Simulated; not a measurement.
# TaW (Cmmm): equation of state

How stiff is TaW in PBEsol, and what volume does it want? The cell is scaled to several volumes.

Everything below comes from runs of the program. Logs are shortened: lines on timing, memory, paths and dates and some standing lists are left out, and cuts for length are marked.

**1. Starting point**

The structure is orthorhombic, space group Cmmm (No. 65). Conventional cell: a = 3.228 Å, b = 4.614 Å, c = 4.521 Å, α = 90.00°, β = 90.00°, γ = 90.00°. W (site symmetry mmm) is surrounded by 4 Ta at 2.78 Å and 4 W at 2.82 Å. Ta (site symmetry mmm) is surrounded by 4 W at 2.78 Å and 4 Ta at 2.82 Å.

The cell comes from a database or a generator and needn't be the stable form of this composition.

**2. Single point, PBEsol, 15.83 Å³/atom (volume scaled by 0.94)**

The input, input.yaml:

```yaml
crystal:
  lattice:
    - [1.5811781404, -2.2599301323, 0.0]
    - [1.5811781404, 2.2599301323, 0.0]
    - [0.0, 0.0, 4.4290990744]
  atoms:
    - { symbol: W, position: [0.5, 0.5, 0.5] }
    - { symbol: Ta, position: [0.0, 0.0, 0.0] }
hamiltonian:
  xc: pbesol
  pseudopotentials: { kind: paw }
kpoints:
  mp_grid: { grid: [10, 10, 6] }
scf:
  occupations: { method: fermi_dirac, width: 0.05 }
output:
  forces: true
  stress: true
  eigenvalues: true
```

Potentials or basis: built-in PAW.

Launch:

```
$ dft run input.yaml --threads 2 --pin off --max-ram 5632MiB --backend cpu --events-out ev --progress --plain --runs-dir out
```

What it wrote:

```text
Warning: RAYON_NUM_THREADS=2 ignored (pool sized by the plan → 2); use --threads N
Engine: dft, x86_64-unknown-linux-gnu
Pseudopotentials: kind: paw
Pseudopotential: W, paw, valence charge 14, recommended cutoff 420 eV (normal), W.paw
Pseudopotential: Ta, paw, valence charge 13, recommended cutoff 420 eV (normal), Ta.paw
Functional definition: PBEsol
  exchange = pbesol_x
  correlation = pbesol_c
Crystal: 2 atoms, lattice volume = 31.653 Å³
Basis set: ecut = 420 eV, 633 PW (Γ), exchange–correlation on 40×40×60 points (8 copies of the dense FFT grid, shifted against one another)
Bands: 18, of which v1, the nominal top of the filled ones, is band 14 counted from 1 (13 counted from 0)
Symmetry: 8 space group operations
Space group: Cmmm (ITA 65), of the structure as read, at distance tolerance 3.2e-5 Å
k-points: 124 of 600
Non-local potential: W, projectors of the file, l = 0: 3, l = 1: 2, l = 2: 2, l = 3: 1
Non-local potential: Ta, projectors of the file, l = 0: 3, l = 1: 2, l = 2: 2, l = 3: 1
PAW form: soft (Blöchl's): semilocal exchange-correlation on the pseudo side does not see the compensation charge
PAW frozen core: W, regenerated for the run's functional, and the local potential with it (the file was generated under x = pbe(κ = 0.804, μ = 0.2195149727645171), c = pbe(β = 0.06672455060314922))
PAW frozen core: Ta, regenerated for the run's functional, and the local potential with it (the file was generated under x = pbe(κ = 0.804, μ = 0.2195149727645171), c = pbe(β = 0.06672455060314922))
PAW one-centre angular grid: W, 590 points (default); XC on 64 Gauss nodes
PAW one-centre angular grid: Ta, 590 points (default); XC on 64 Gauss nodes
Initial density: superposition of atomic densities (neutral atoms: chi_scale 0, normalization atom), corrected by the library's trained network
Initial wavefunctions: pseudopotential atomic-orbital guess
Functional: x = pbesol(κ = 0.804, μ = 0.12345679012345678), c = pbesol(β = 0.046)
SCF iter   1: F=—  HF=-20063.156736 eV  |F-HF|=—  |Δ(HF+E_count)|=         —  Δρ=3.93e-3  dr2=3.64e-3  ethr=1.77e-3  ⟨swp⟩=5.5  Hψ=10075  notcnv=0
preconditioner: auto → none  [metal: Δε(μ)=0.007 eV  Ē_g=5.996 eV  σ=0.050 eV  W_gap=0.03  n_scr=6 (ndim 8)  ℏωp=21.9 eV  f_vac=0.000  D(μ)=1.69/eV (n_scr^D=18)  sad-step TF]
SCF iter   2: F=—  HF=-20063.156886 eV  |F-HF|=—  |Δ(HF+E_count)|=   1.50e-4  Δρ=2.43e-3  dr2=1.83e-3  ethr=1.35e-5  ⟨swp⟩=1.6  Hψ=3570  notcnv=0
SCF iter   3: F=—  HF=-20063.156550 eV  |F-HF|=—  |Δ(HF+E_count)|=   3.36e-4  Δρ=3.07e-4  dr2=1.78e-5  ethr=6.78e-6  ⟨swp⟩=2.1  Hψ=2851  notcnv=0
SCF iter   4: F=—  HF=-20063.156536 eV  |F-HF|=—  |Δ(HF+E_count)|=   1.40e-5  Δρ=7.46e-5  dr2=2.37e-6  ethr=6.58e-8  ⟨swp⟩=2.0  Hψ=3744  notcnv=0
SCF iter   5: F=—  HF=-20063.156536 eV  |F-HF|=—  |Δ(HF+E_count)|=   4.46e-7  Δρ=2.11e-5  dr2=1.72e-7  ethr=8.79e-9  ⟨swp⟩=2.2  Hψ=3101  notcnv=0
SCF iter   6: F=-20063.156536 eV  HF=-20063.156536 eV  |F-HF|=1.12e-8  |Δ(HF+E_count)|=   3.27e-8  Δρ=4.89e-6  dr2=1.31e-8  ethr=3.70e-10  ⟨swp⟩=4.9  Hψ=7061  notcnv=0
SCF 1 converged in 6 iterations: F = -20063.156536 eV  dr2 = 1.31e-8
SCF converged after 6 iterations
Free energy (F): -20063.156536 eV
Harris-Foulkes:  -20063.156536 eV  (|F-HF|=1.12e-8)
Internal energy: -20063.142921 eV  (E = F + TS)
E sigma→0 (E₀):  -20063.149728 eV
Entropy (-TS):   -0.013615 eV (-6.807 meV/atom)
Fermi energy:    21.558637 eV
--- Per-component energies (eV) ---
  E_band       = -149.700913
  E_kinetic    = 821.659513
  E_local      = -1081.153213  (includes V_loc(G=0)·N_el)
  E_nonlocal   = 22.528013
  E_hartree    = 387.862534
  E_xc         = -484.067182
  E_vxc        = -444.892013  (∫ρ·V_xc dr)
  E_paw        = -16709.628142  (= ΣΔE_a)
  E_vpaw       = -243.568167  (= ΣTr[D̂ρ^β])
  E_aug_tail   = 0.000082  (compensation charges beyond the density's cutoff)
  E_ewald      = -3020.779963
  E_core_change = 0.435439  (= ΣΔE_core)
  E_smearing   = -0.013615  (= −TS)
  E_closure    = 0.000000  (closes the sum)
  Σ components = -20063.156536   (vs F -20063.156536, Δ=0.00e0)
--- Forces (eV/Å), atoms counted from 1 ---
  atom   1  W     -0.00000000     0.00000000     0.00000000
  atom   2  Ta     0.00000000     0.00000000     0.00000000
  max |Σ_I F_I| component: 6.11e-30 eV/Å
--- Stress (GPa, compression-positive) ---
       12.491023       0.000000       0.000000
        0.000000      11.229769       0.000000
        0.000000       0.000000      12.693641
  P = ⅓ Tr σ = 12.1381 GPa (121.381 kbar)
--- Band table (eV; the first three rows and the last of 124) ---
  k-point 0: bands = ["-51.5968", "-45.1455", "-16.0609", "-15.5367", "-15.3182", "-11.6918", "-11.2395", "-11.0087", "12.8976", "16.2836", "19.0983", "21.4138", "21.5986", "21.9406", "23.6120", "24.5646", "24.7844", "25.8308"]
  k-point 1: bands = ["-51.5966", "-45.1460", "-16.0321", "-15.5341", "-15.3182", "-11.7405", "-11.2455", "-11.0086", "13.2521", "16.3312", "19.2230", "21.5805", "21.7212", "21.7598", "22.6523", "24.4613", "24.7425", "25.6853"]
  k-point 2: bands = ["-51.5963", "-45.1470", "-15.9729", "-15.5288", "-15.3181", "-11.8393", "-11.2576", "-11.0085", "14.2074", "16.2376", "19.5539", "21.1171", "21.2098", "21.6350", "22.7481", "23.9237", "24.6616", "25.3662"]
  k-point 123: bands = ["-51.4855", "-44.9854", "-16.3794", "-15.9524", "-15.7503", "-12.4304", "-11.8284", "-11.6111", "17.5428", "18.0786", "18.7378", "19.1239", "21.7261", "22.4433", "22.7030", "23.4987", "27.7944", "29.8613"]
```

Run time: 1.5 s. Hardware: 2 threads of Intel Xeon Platinum 8375C at 2.90GHz (Ice Lake), shared host; peak memory 0.41 GiB.

What came out:

* Free energy: -20063.1565 eV
* Pressure: 12.1 GPa
* Band gap on the k mesh: none (metal or under the smearing width)

Caveat: the PAW data sets come from PBE, with cores solved anew for the run's functional, which leaves a small shift of forces and pressure.

**3. Single point, PBEsol, 16.16 Å³/atom (volume scaled by 0.96)**

Changes to input.yaml since step 2:

```diff
@@ -2,5 +2,5 @@
   lattice:
-    - [1.5811781404, -2.2599301323, 0.0]
-    - [1.5811781404, 2.2599301323, 0.0]
-    - [0.0, 0.0, 4.4290990744]
+    - [1.5923135646, -2.2758456576, 0.0]
+    - [1.5923135646, 2.2758456576, 0.0]
+    - [0.0, 0.0, 4.4602909406]
   atoms:
```

Potentials or basis: built-in PAW.

Launch:

```
$ dft run input.yaml --threads 2 --pin off --max-ram 5632MiB --backend cpu --events-out ev --progress --plain --runs-dir out
```

Wall time 1.8 s (2 threads of Intel Xeon Platinum 8375C at 2.90GHz (Ice Lake), shared host); peak memory 0.42 GiB.

Results (log left out):

```yaml
Free_energy: -20063.1941 eV
Pressure: 5.8 GPa
Band_gap_on_the_k_mesh: none (metal or under the smearing width)
```

Caveat: the PAW data sets come from PBE, with cores solved anew for the run's functional, which leaves a small shift of forces and pressure.

**4. Single point, PBEsol, 16.50 Å³/atom (volume scaled by 0.98)**

Changes to input.yaml since step 3:

```diff
@@ -2,5 +2,5 @@
   lattice:
-    - [1.5923135646, -2.2758456576, 0.0]
-    - [1.5923135646, 2.2758456576, 0.0]
-    - [0.0, 0.0, 4.4602909406]
+    - [1.6032953845, -2.2915416408, 0.0]
+    - [1.6032953845, 2.2915416408, 0.0]
+    - [0.0, 0.0, 4.4910525399]
   atoms:
```

Launch:

```
$ dft run input.yaml --threads 2 --pin off --max-ram 5632MiB --backend cpu --events-out ev --progress --plain --runs-dir out
```

It took 1.7 s on 2 threads of Intel Xeon Platinum 8375C at 2.90GHz (Ice Lake), shared host; peak memory 0.43 GiB.

The run converged. Its results:

* Free energy: -20063.2065 eV
* Pressure: 0.1 GPa
* Band gap on the k mesh: none (metal or under the smearing width)

Caveat: the PAW data sets come from PBE, with cores solved anew for the run's functional, which leaves a small shift of forces and pressure.

**5. Single point, PBEsol, 16.84 Å³/atom**

Changes to input.yaml since step 4:

```diff
@@ -2,5 +2,5 @@
   lattice:
-    - [1.6032953845, -2.2915416408, 0.0]
-    - [1.6032953845, 2.2915416408, 0.0]
-    - [0.0, 0.0, 4.4910525399]
+    - [1.61412879, -2.3070255, 0.0]
+    - [1.61412879, 2.3070255, 0.0]
+    - [0.0, 0.0, 4.52139841]
   atoms:
```

Potentials or basis: built-in PAW.

Launch:

```
$ dft run input.yaml --threads 2 --pin off --max-ram 5632MiB --backend cpu --events-out ev --progress --plain --runs-dir out
```

What it wrote:

```text
Warning: RAYON_NUM_THREADS=2 ignored (pool sized by the plan → 2); use --threads N
[... 7 set-up lines as earlier in the session ...]
Crystal: 2 atoms, lattice volume = 33.674 Å³
Basis set: ecut = 420 eV, 649 PW (Γ), exchange–correlation on 40×40×64 points (8 copies of the dense FFT grid, shifted against one another)
Bands: 18, of which v1, the nominal top of the filled ones, is band 14 counted from 1 (13 counted from 0)
[... 2 set-up lines as earlier in the session ...]
k-points: 124 of 600
[... 10 set-up lines as earlier in the session ...]
[... 15 lines left out ...]
Entropy (-TS):   -0.013938 eV (-6.969 meV/atom)
Fermi energy:    20.106124 eV
--- Per-component energies (eV) ---
  E_band       = -189.506879
  E_kinetic    = 815.914234
  E_local      = -1159.916763  (includes V_loc(G=0)·N_el)
  E_nonlocal   = 21.374740
  E_hartree    = 409.006337
  E_xc         = -482.024925
  E_vxc        = -442.233651  (∫ρ·V_xc dr)
  E_paw        = -16708.857245  (= ΣΔE_a)
  E_vpaw       = -242.657831  (= ΣTr[D̂ρ^β])
  E_aug_tail   = 0.000076  (compensation charges beyond the density's cutoff)
  E_ewald      = -2959.114090
  E_core_change = 0.435439  (= ΣΔE_core)
  E_smearing   = -0.013938  (= −TS)
  E_closure    = -0.000000  (closes the sum)
  Σ components = -20063.196134   (vs F -20063.196134, Δ=0.00e0)
--- Forces (eV/Å), atoms counted from 1 ---
  atom   1  W     -0.00000000     0.00000000     0.00000000
  atom   2  Ta     0.00000000     0.00000000     0.00000000
  max |Σ_I F_I| component: 1.26e-29 eV/Å
--- Stress (GPa, compression-positive) ---
       -4.611867       0.000000       0.000000
        0.000000      -5.556828       0.000000
        0.000000       0.000000      -4.799821
  P = ⅓ Tr σ = -4.9895 GPa (-49.895 kbar)
--- Band table (eV; the first three rows and the last of 124) ---
  k-point 0: bands = ["-53.1791", "-46.7826", "-17.5392", "-17.1409", "-16.9675", "-13.3068", "-12.9214", "-12.7333", "11.6993", "15.1578", "17.8721", "20.0086", "20.1791", "20.5005", "21.8405", "22.9028", "23.1250", "24.1301"]
  k-point 1: bands = ["-53.1790", "-46.7830", "-17.5194", "-17.1391", "-16.9675", "-13.3407", "-12.9256", "-12.7332", "12.0278", "15.1731", "17.9877", "20.1573", "20.3014", "20.3262", "20.9746", "22.8210", "23.0883", "23.9862"]
  k-point 2: bands = ["-53.1788", "-46.7836", "-17.4791", "-17.1354", "-16.9675", "-13.4093", "-12.9340", "-12.7331", "12.9244", "14.9802", "18.2938", "19.6355", "19.8355", "20.1881", "21.2323", "22.3389", "23.0169", "23.6954"]
  k-point 123: bands = ["-53.0946", "-46.6593", "-17.8337", "-17.4833", "-17.3055", "-13.9062", "-13.4066", "-13.2210", "16.3937", "16.8941", "17.4754", "17.8491", "20.2712", "20.9156", "21.2160", "21.9400", "25.8398", "27.8006"]
```

Run time: 1.6 s. Hardware: 2 threads of Intel Xeon Platinum 8375C at 2.90GHz (Ice Lake), shared host; peak memory 0.43 GiB.

What came out:

```yaml
Free_energy: -20063.1961 eV
Pressure: -5.0 GPa
Band_gap_on_the_k_mesh: none (metal or under the smearing width)
```

Caveat: the PAW data sets come from PBE, with cores solved anew for the run's functional, which leaves a small shift of forces and pressure.

**6. Single point, PBEsol, 17.17 Å³/atom (volume scaled by 1.02)**

Changes to input.yaml since step 5:

```diff
@@ -2,5 +2,5 @@
   lattice:
-    - [1.61412879, -2.3070255, 0.0]
-    - [1.61412879, 2.3070255, 0.0]
-    - [0.0, 0.0, 4.52139841]
+    - [1.6248186962, -2.3223042598, 0.0]
+    - [1.6248186962, 2.3223042598, 0.0]
+    - [0.0, 0.0, 4.5513423185]
   atoms:
```

Potentials or basis: built-in PAW.

Launch:

```
$ dft run input.yaml --threads 2 --pin off --max-ram 5632MiB --backend cpu --events-out ev --progress --plain --runs-dir out
```

Run time: 1.7 s. Hardware: 2 threads of Intel Xeon Platinum 8375C at 2.90GHz (Ice Lake), shared host; peak memory 0.43 GiB.

The run converged. Its results:

```yaml
Free_energy: -20063.1653 eV
Pressure: -9.6 GPa
Band_gap_on_the_k_mesh: none (metal or under the smearing width)
```

Caveat: the PAW data sets come from PBE, with cores solved anew for the run's functional, which leaves a small shift of forces and pressure.

**7. Single point, PBEsol, 17.51 Å³/atom (volume scaled by 1.04)**

Changes to input.yaml since step 6:

```diff
@@ -2,5 +2,5 @@
   lattice:
-    - [1.6248186962, -2.3223042598, 0.0]
-    - [1.6248186962, 2.3223042598, 0.0]
-    - [0.0, 0.0, 4.5513423185]
+    - [1.6353697626, -2.3373845802, 0.0]
+    - [1.6353697626, 2.3373845802, 0.0]
+    - [0.0, 0.0, 4.5808973175]
   atoms:
```

Launch:

```
$ dft run input.yaml --threads 2 --pin off --max-ram 5632MiB --backend cpu --events-out ev --progress --plain --runs-dir out
```

Run time: 1.6 s. Hardware: 2 threads of Intel Xeon Platinum 8375C at 2.90GHz (Ice Lake), shared host; peak memory 0.4 GiB.

Results (log left out):

| Item | Value |
| --- | --- |
| Free energy | -20063.1159 eV |
| Pressure | -13.8 GPa |
| Band gap on the k mesh | none (metal or under the smearing width) |

Caveat: the PAW data sets come from PBE, with cores solved anew for the run's functional, which leaves a small shift of forces and pressure.

**8. Single point, PBEsol, 17.85 Å³/atom (volume scaled by 1.06)**

Changes to input.yaml since step 7:

```diff
@@ -2,5 +2,5 @@
   lattice:
-    - [1.6353697626, -2.3373845802, 0.0]
-    - [1.6353697626, 2.3373845802, 0.0]
-    - [0.0, 0.0, 4.5808973175]
+    - [1.6457864113, -2.3522727815, 0.0]
+    - [1.6457864113, 2.3522727815, 0.0]
+    - [0.0, 0.0, 4.6100757941]
   atoms:
```

Launch:

```
$ dft run input.yaml --threads 2 --pin off --max-ram 5632MiB --backend cpu --events-out ev --progress --plain --runs-dir out
```

Wall time 1.7 s (2 threads of Intel Xeon Platinum 8375C at 2.90GHz (Ice Lake), shared host); peak memory 0.43 GiB.

Results (log left out):

```yaml
Free_energy: -20063.0499 eV
Pressure: -17.6 GPa
Band_gap_on_the_k_mesh: none (metal or under the smearing width)
```

Caveat: the PAW data sets come from PBE, with cores solved anew for the run's functional, which leaves a small shift of forces and pressure.

**9. Equation of state, PBEsol**

Potentials or basis: built-in PAW.

This step only gathers the single runs of the series.

What came out:

```yaml
Equilibrium_volume: 16.51 Å³/atom
Bulk_modulus_at_fixed_shape_and_positions: 264 GPa
Pressure_derivative_of_the_bulk_modulus: 4.1
```

Energy against volume, from the lowest point:
```csv
volume (Å³/atom),energy (meV/atom)
15.827,24.98
16.163,6.19
16.500,0.00
16.837,5.18
17.174,20.61
17.510,45.28
17.847,78.29
```

Caveat: the cell was scaled at fixed shape and fractional positions, which overstates the stiffness of a crystal with free parameters, most of all of layers and chains. Spin-orbit coupling is left out, which matters for the levels of Ta, W.
